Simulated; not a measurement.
The cell is COD entry 1538006, as deposited and not checked against the literature; nothing was relaxed.

Below is the log of a run of the program.

```
Pd: output.efg is read without spin–orbit coupling, which moves field gradients at and beside such atoms by some per cent and up to a factor of two; PAW files take it under magnetization.noncollinear and magnetization.spin_orbit
Engine: dft
Pseudopotentials: kind: paw
Pseudopotential: Mg, paw, valence charge 10, recommended cutoff 420 eV (normal)
Pseudopotential: Pd, paw, valence charge 18, recommended cutoff 420 eV (normal)
Functional definition: PBE
  parameter kappa = 0.804
  parameter beta = 0.06672455060314922
  exchange = pbe_x(kappa = kappa, mu = beta*pi^2/3)
  correlation = pbe_c(beta = beta)
Crystal: 2 atoms, lattice volume = 31.554 Å³
Basis set: ecut = 420 eV, 619 PW (Γ), exchange–correlation on 48×48×48 points (8 copies of the dense FFT grid, shifted against one another)
Bands: 18, of which v1, the nominal top of the filled ones, is band 14 counted from 1 (13 counted from 0)
Symmetry: 48 space group operations
Space group: Pm-3m (ITA 221), of the structure as read, at distance tolerance 3.2e-5 Å
k-points: 56 of 1000
Non-local potential: Mg, projectors of the file, l = 0: 3, l = 1: 2, l = 2: 1
Non-local potential: Pd, projectors of the file, l = 0: 2, l = 1: 2, l = 2: 2, l = 3: 1
PAW form: soft (Blöchl's): semilocal exchange-correlation on the pseudo side does not see the compensation charge
PAW one-centre angular grid: Mg, 110 points (default); XC on 64 Gauss nodes
PAW one-centre angular grid: Pd, 590 points (default); XC on 64 Gauss nodes
Initial density: superposition of atomic densities (neutral atoms: chi_scale 0, normalization atom), corrected by the library's trained network
Initial wavefunctions: pseudopotential atomic-orbital guess
Functional: x = pbe(κ = 0.804, μ = 0.2195149727645171), c = pbe(β = 0.06672455060314922)
SCF iter   1: F=—  HF=-8898.095317 eV  |F-HF|=—  |Δ(HF+E_count)|=         —  Δρ=1.31e-3  dr2=2.12e-4  ethr=1.77e-3  ⟨swp⟩=5.3  Hψ=4777  notcnv=0
preconditioner: auto → none  [metal: Δε(μ)=0.022 eV  Ē_g=9.275 eV  σ=0.050 eV  W_gap=0.11  n_scr=6 (ndim 8)  ℏωp=22.9 eV  f_vac=0.000  D(μ)=1.05/eV (n_scr^D=6)  sad-step TF]
SCF iter   2: F=—  HF=-8898.095718 eV  |F-HF|=—  |Δ(HF+E_count)|=   4.02e-4  Δρ=7.16e-4  dr2=1.01e-4  ethr=7.57e-7  ⟨swp⟩=2.6  Hψ=2104  notcnv=0
SCF iter   3: F=—  HF=-8898.095708 eV  |F-HF|=—  |Δ(HF+E_count)|=   1.08e-5  Δρ=1.15e-4  dr2=2.34e-6  ethr=3.61e-7  ⟨swp⟩=2.4  Hψ=1373  notcnv=0
SCF iter   4: F=—  HF=-8898.095696 eV  |F-HF|=—  |Δ(HF+E_count)|=   1.18e-5  Δρ=3.48e-5  dr2=3.65e-7  ethr=8.37e-9  ⟨swp⟩=2.0  Hψ=1782  notcnv=0
iter 5 did not close the SCF: its close was put off for the readings that it lacked (scf_convergence_deferred on its scf_iter line)
SCF iter   5: F=-8898.095696 eV  HF=-8898.095696 eV  |F-HF|=2.01e-8  |Δ(HF+E_count)|=   4.81e-8  Δρ=8.45e-6  dr2=2.33e-8  ethr=1.30e-9  ⟨swp⟩=2.1  Hψ=1389  notcnv=0
SCF iter   6: F=-8898.095696 eV  HF=-8898.095696 eV  |F-HF|=1.64e-10  |Δ(HF+E_count)|=   3.91e-9  Δρ=1.33e-6  dr2=2.94e-10  ethr=8.31e-11  ⟨swp⟩=2.2  Hψ=3180  notcnv=0
SCF 1 converged in 6 iterations: F = -8898.095696 eV  dr2 = 2.94e-10
  greatest PAW one-centre occupation: 1.000 electrons in one spin orbital (limit 2), on the Mg atom at site 0 (counted from 0), in its partial waves of l = 0
NSCF: frozen V_eff on 57 k-points
SCF converged after 6 iterations
Free energy (F): -8898.095696 eV
Harris-Foulkes:  -8898.095696 eV  (|F-HF|=1.64e-10)
Internal energy: -8898.087302 eV  (E = F + TS)
E sigma→0 (E₀):  -8898.091499 eV
Entropy (-TS):   -0.008394 eV (-4.197 meV/atom)
Fermi energy:    13.664587 eV
--- Per-component energies (eV) ---
  E_band       = -524.764498
  E_kinetic    = 592.623680
  E_local      = -3503.474397  (includes V_loc(G=0)·N_el)
  E_nonlocal   = 312.036484
  E_hartree    = 1341.138805
  E_xc         = -199.021007
  E_vxc        = -250.796419  (∫ρ·V_xc dr)
  E_paw        = -4042.639366  (= ΣΔE_a)
  E_vpaw       = -357.431697  (= ΣTr[D̂ρ^β])
  E_aug_tail   = 0.000194  (compensation charges beyond the density's cutoff)
  E_ewald      = -3398.751696
  E_smearing   = -0.008394  (= −TS)
  E_closure    = -0.000000  (closes the sum)
  Σ components = -8898.095696   (vs F -8898.095696, Δ=0.00e0)
--- Forces (eV/Å), atoms counted from 1 ---
  atom   1  Mg    -0.00000000     0.00000000     0.00000000
  atom   2  Pd     0.00000000    -0.00000000     0.00000000
  max |Σ_I F_I| component: 4.18e-29 eV/Å
--- Stress (GPa, compression-positive) ---
        2.571551       0.000000      -0.000000
        0.000000       2.571551       0.000000
        0.000000       0.000000       2.571551
  P = ⅓ Tr σ = 2.5716 GPa (25.716 kbar)
--- PAW observables at the nuclei: V_zz in 10²¹ V/m², potentials from the cell's mean, atoms counted from 1 ---
  atom   1  Mg V_zz =    -0.000000   η = 0.0000   by run symmetry: forbidden
            electrostatic potential = -1108.571017 V   contact ρ = 7799.977920 e/Å³
  atom   2  Pd V_zz =    +0.000000   η = 0.0000   by run symmetry: forbidden
            electrostatic potential = -7248.123434 V   contact ρ = 865656.897950 e/Å³
--- Band table (eV; the first three rows and the last of 56) ---
  k-point 0: bands = ["-70.7323", "-61.3624", "-36.4559", "-36.4559", "-36.4559", "-28.1084", "-28.1084", "-28.1084", "6.0669", "9.6597", "9.6597", "11.6351", "11.6351", "11.6351", "20.7430", "20.7430", "20.7430", "23.4943"]
  k-point 1: bands = ["-70.7321", "-61.3623", "-36.4604", "-36.4555", "-36.4555", "-28.1105", "-28.1084", "-28.1084", "6.2333", "9.6924", "9.7290", "11.5526", "11.5526", "11.6444", "19.4457", "20.9701", "20.9701", "23.3719"]
  k-point 2: bands = ["-70.7314", "-61.3620", "-36.4721", "-36.4545", "-36.4545", "-28.1159", "-28.1082", "-28.1082", "6.7152", "9.7801", "9.9123", "11.3479", "11.3479", "11.6689", "17.4056", "21.6006", "21.6006", "23.0471"]
  k-point 55: bands = ["-70.7247", "-61.3589", "-36.4940", "-36.4940", "-36.4940", "-28.1261", "-28.1261", "-28.1261", "9.4774", "9.4774", "9.4774", "12.3876", "12.3876", "17.1348", "17.1348", "17.1348", "19.9861", "20.7961"]
--- Löwdin populations: 2 sites ---
  site symbol       q [e]
     0     Mg      9.4448
     1     Pd     17.7387
  spilling = 0.029162 (of n_electrons = 28.000000)
--- Bader charges: 2 sites ---
  site symbol  charge [e]  shift [e]
     0     Mg      1.5331     0.0001
     1     Pd     -1.5331     0.0001
  estimated error of the sums over rays = 1.1e-4 e
```

The cell and starting positions:

```
CELL_PARAMETERS angstrom
3.16000 0.00000 0.00000
0.00000 3.16000 0.00000
0.00000 0.00000 3.16000
ATOMIC_POSITIONS crystal
Mg 0.00000 0.00000 0.00000
Pd 0.50000 0.50000 0.50000
```

Parts of the input that the log doesn't repeat:

```yaml
  band_path:
    path:
      - [0.0, 0.0, 0.0]
      - [0.0, 0.5, 0.0]
      - [0.5, 0.5, 0.0]
      - [0.0, 0.0, 0.0]
      - [0.5, 0.5, 0.5]
      - [0.0, 0.5, 0.0]
      - [0.5, 0.5, 0.5]
      - [0.5, 0.5, 0.0]
    npoints: 8
output:
  forces: true
  stress: true
  eigenvalues: true
  efg: { contact_densities: true }
  populations: true
  bader: true
  dos: { projected: true, de: 0.2, e_range: [-14, 8] }
```

Task: Write the input that produced this log.

Result: 
```yaml
crystal:
  lattice:
    - [3.16, 0.0, 0.0]
    - [0.0, 3.16, 0.0]
    - [0.0, 0.0, 3.16]
  atoms:
    - { symbol: Mg, position: [0.0, 0.0, 0.0] }
    - { symbol: Pd, position: [0.5, 0.5, 0.5] }
kpoints:
  mp_grid: { grid: [10, 10, 10] }
  band_path:
    path:
      - [0.0, 0.0, 0.0]
      - [0.0, 0.5, 0.0]
      - [0.5, 0.5, 0.0]
      - [0.0, 0.0, 0.0]
      - [0.5, 0.5, 0.5]
      - [0.0, 0.5, 0.0]
      - [0.5, 0.5, 0.5]
      - [0.5, 0.5, 0.0]
    npoints: 8
scf:
  occupations: { method: fermi_dirac, width: 0.05 }
hamiltonian:
  xc: pbe
  pseudopotentials: { kind: paw }
output:
  forces: true
  stress: true
  eigenvalues: true
  efg: { contact_densities: true }
  populations: true
  bader: true
  dos: { projected: true, de: 0.2, e_range: [-14, 8] }
```
This is the input that was run; digits and keys that the log doesn't show could differ in an equivalent one.

Cost: the run behind this (2 atoms in its input) took 9.4 s of wall time on one thread (processor not recorded). The program was a development build.
